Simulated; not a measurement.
How much do the gradients of ZrO2 with Cr replacing Zr depend on the method?

Cell: a supercell of ZrO2 (fluorite type, Fm-3m) built from a structure deposited in the COD, with the ions relaxed around the defect (PBE).

Space group Immm (No. 71); a = 7.1701, b = 7.1701, c = 10.1400 Å.

| site | Wyckoff | site symmetry | x | y | z |
| --- | --- | --- | --- | --- | --- |
| Cr | 2a | mmm | 0.0000 | 0.0000 | 0.0000 |
| Zr2 | 2b | mmm | 0.5000 | 0.0000 | 0.0000 |
| Zr3 | 8k | -1 | 0.2499 | 0.7500 | 0.2500 |
| Zr7 | 2d | mmm | 0.5000 | 0.0000 | 0.5000 |
| Zr8 | 2c | mmm | 0.9999 | 0.0000 | 0.5000 |
| O9 | 8m | .m. | 0.2381 | 0.0000 | 0.1221 |
| O11 | 8l | m.. | 0.4999 | 0.7615 | 0.3718 |
| O12 | 8l | m.. | 0.9999 | 0.7448 | 0.3760 |
| O15 | 8m | .m. | 0.7571 | 0.0000 | 0.6251 |

One atom of each set is listed; the run and its k-mesh use a cell of 24 atoms with edges of 7.17, 7.17, 7.17 Å.

First run. The numbers come from a DFT calculation (PBE, plane waves and PAW, scalar-relativistic, collinear spin, 420 eV cutoff, Γ-centred 3×3×3 k-points, Fermi–Dirac smearing 0.01 eV, cell charge -1). Start moments as typed (μB): 3 on each Cr, none on the rest.

| site | V_zz (10²¹ V/m²) | η | m (μB) |
| --- | --- | --- | --- |
| Cr | -6.06 | 0.48 | 2.55 |
| Zr2 | -4.64 | 0.26 | 0.00 |
| Zr3 | -3.24 | 0.24 | 0.01 |
| Zr7 | 7.71 | 0.57 | 0.00 |
| Zr8 | 4.69 | 0.77 | 0.00 |
| O9 | 3.13 | 0.02 | -0.02 |
| O11 | 1.11 | 0.30 | 0.01 |
| O12 | -0.53 | 0.97 | 0.00 |
| O15 | 0.34 | 0.96 | 0.00 |

Second run. The same atoms and settings, except that the functional is r2SCAN and the cutoff is 500 eV.

**Question.** Given the first result, estimate the second.

**Answer.** 

```json
{"site": "Cr", "V_zz": "-5.75", "η": "0.15", "change of V_zz": "+0.31", "m (μB)": "2.60"}
{"site": "Zr2", "V_zz": "-4.78", "η": "0.31", "change of V_zz": "-0.14", "m (μB)": "0.00"}
{"site": "Zr3", "V_zz": "-3.21", "η": "0.26", "change of V_zz": "+0.03", "m (μB)": "0.01"}
{"site": "Zr7", "V_zz": "7.78", "η": "0.55", "change of V_zz": "+0.07", "m (μB)": "0.00"}
{"site": "Zr8", "V_zz": "4.75", "η": "0.80", "change of V_zz": "+0.06", "m (μB)": "0.00"}
{"site": "O9", "V_zz": "2.99", "η": "0.01", "change of V_zz": "-0.14", "m (μB)": "-0.02"}
{"site": "O11", "V_zz": "0.91", "η": "0.43", "change of V_zz": "-0.20", "m (μB)": "0.01"}
{"site": "O12", "V_zz": "-0.53", "η": "0.91", "change of V_zz": "0.00", "m (μB)": "0.00"}
{"site": "O15", "V_zz": "-0.36", "η": "0.94", "change of V_zz": "–", "m (μB)": "0.00"}
```

The largest change of V_zz along a kept axis is on Cr, from -6.06 to -5.75. In per cent, |V_zz| changes by -5 on Cr, -1 to +3 on Zr, -18 to 0 on O (all sites that start above 0.5). Where |V_zz| stays above 0.1 and the axes keep their order, η moves most on Cr, from 0.48 to 0.15. On O15 the largest principal value lies along another axis in the second run, so the two V_zz can't be compared directly.

The defect repeats with the cell of 24 atoms, so it feels its images: sites between two images don't show the values beside a lone defect, and zeros or small values of η there can come from the images' arrangement. This high-symmetry form of ZrO2 is unstable when cold, to shifts of the oxygen columns, towards the tetragonal form. The symmetry of the cell holds that distortion back, wholly or in part, and it would change the field gradients, the more the larger the distortion. A uniform background compensates the cell's charge. Without spin–orbit coupling (the program notes it for Zr) the gradients can shift by some per cent, and by up to a factor of two, as the program warns.
For the first run: The centre was started off its lattice site, so that it could distort. With a gap of 0.2 eV on this mesh, small gradients can still move by 0.1 × 10²¹ V/m² or more as the k-mesh gets denser.
For the second run: The program didn't check the stability of this electronic state in full, so a lower one may lie near.

Timing: of two timed runs behind this (inputs of 24 atoms), the shorter needed 65 s of wall time and the longer 2 min, on 4 threads of Arm Neoverse V2. Launch command: `dft run input.yaml --threads 4 --pin off --max-ram 8192MiB --backend cpu --events-out ev --progress --plain --runs-dir out`. The hosts were shared, and the program was a development build.
